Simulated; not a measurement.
# Rb2Te: straining the crystal, a stretch of c alone

One table from this session's results is given with a row withheld; the runs are named, their logs left out.

Program: an electronic-structure code. Level of theory: DFT PBEsol, scalar-relativistic, plane waves, PAW. These are calculated values, not measurements.

## The structure to begin with

The structure is cubic, space group Fm-3m (No. 225). The conventional cell has a = 8.562 Å, b = 8.562 Å, c = 8.562 Å, α = 90.00°, β = 90.00°, γ = 90.00°. Rb (site symmetry -43m) has 4 Te at 3.71 Å as nearest neighbours. Around Te (site symmetry m-3m) lie 8 Rb at 3.71 Å.

As a file:

```xyz
3
Lattice="0.0000 4.2811 4.2811 4.2811 0.0000 4.2811 4.2811 4.2811 0.0000" Properties=species:S:1:pos:R:3 pbc="T T T"
Rb    2.1406    2.1406    2.1406
Rb    6.4217    6.4217    6.4217
Te    0.0000    0.0000    0.0000
```

Source of the structure: the Materials Project (structure only).

The first run:

(A quick probe on a coarse mesh, which set the mesh and smearing, is not shown.)

Input file input.yaml:

```yaml
crystal:
  lattice:
    - [0.0, 4.281104429, 4.281104429]
    - [4.281104429, 0.0, 4.281104429]
    - [4.281104429, 4.281104429, 0.0]
  atoms:
    - { symbol: Rb, position: [0.25, 0.25, 0.25] }
    - { symbol: Rb, position: [0.75, 0.75, 0.75] }
    - { symbol: Te, position: [0.0, 0.0, 0.0] }
basis:
  ecutwfc: 420
kpoints:
  mp_grid: { grid: [6, 6, 6] }
hamiltonian:
  xc: pbesol
scf:
  occupations: { method: gaussian, width: 0.02 }
output:
  forces: true
  stress: true
  eigenvalues: true
relax:
  adjacent_minimum: "off"
  f_tol: 0.005
  max_steps: 80
  cell: { stress_tol: 0.05 }
```

Started as:

```bash
> dft run input.yaml --threads 1 --pin off --max-ram 1331MiB --backend cpu --events-out ev --progress --plain --runs-dir out
```

Among the steps run: Full relaxation; Reference cell for the strains; Band edges over the zone; The cell strained by -1.5 %; Band edges over the zone at -1.5 %; Strain +1.5 %; Seeking the band edges at +1.5 %; At -3.0 %; Band edges over the zone at -3.0 %; At +3.0 %; Band edges over the zone at +3.0 %; The cell strained by -4.5 %; The gap over the whole zone at -4.5 %; The cell strained by +4.5 %; Band edges over the zone at +4.5 %.

One of the session's tables, all rows but one given; the rest of the session is left out.

Lengths are those of the vectors of the cell that was run; stresses in GPa:

```
strain (%)  ΔE (meV/atom)  c (Å)  gap (eV)
      -4.5            7.3  8.047      1.94
      -3.0            3.3  8.173      1.93
      -1.5            0.9  8.299      1.92
      +0.0            0.0  8.426      1.90
      +1.5            0.6  8.552      1.87
      +3.0              ?      ?         ?
      +4.5            6.1  8.805      1.80
```

Q: Estimate the row for strain (%) = +3.0 from the others.

Worked estimate for «ΔE (meV/atom)». A straight line through the neighbours (1.5, 0.6) and (4.5, 6.1) gives 0.6 + (6.1 − 0.6) × (3.0 − 1.5) / (4.5 − 1.5) = 3.4; a parabola fitted to 3 rows on both sides gives 2.6.

**Answer.** ΔE (meV/atom): 2.6; c (Å): 8.679; gap (eV): 1.83. In «ΔE (meV/atom)» the line misses by +0.8 and the parabola by 0.0.

ΔE is over the unstrained cell. Stress in GPa, positive in compression, on the Cartesian axes of the input. Gaps are Kohn-Sham gaps over the whole zone.

To keep in mind: The gap runs from 1.94 eV at -4.5 % through 1.90 to 1.80 eV at +4.5 %.

Timing: 15 of the runs behind this (inputs of 3 to 6 atoms) needed 15 to 75 s of wall time each (median 23 s), on one thread (processor not recorded). Of these: PBEsol cell relaxation (3 atoms), 15 s; PBEsol single point (7 runs, 6 atoms), 20 to 23 s each. The times give a sense of scale, and aren't a controlled comparison. The program was a development build.
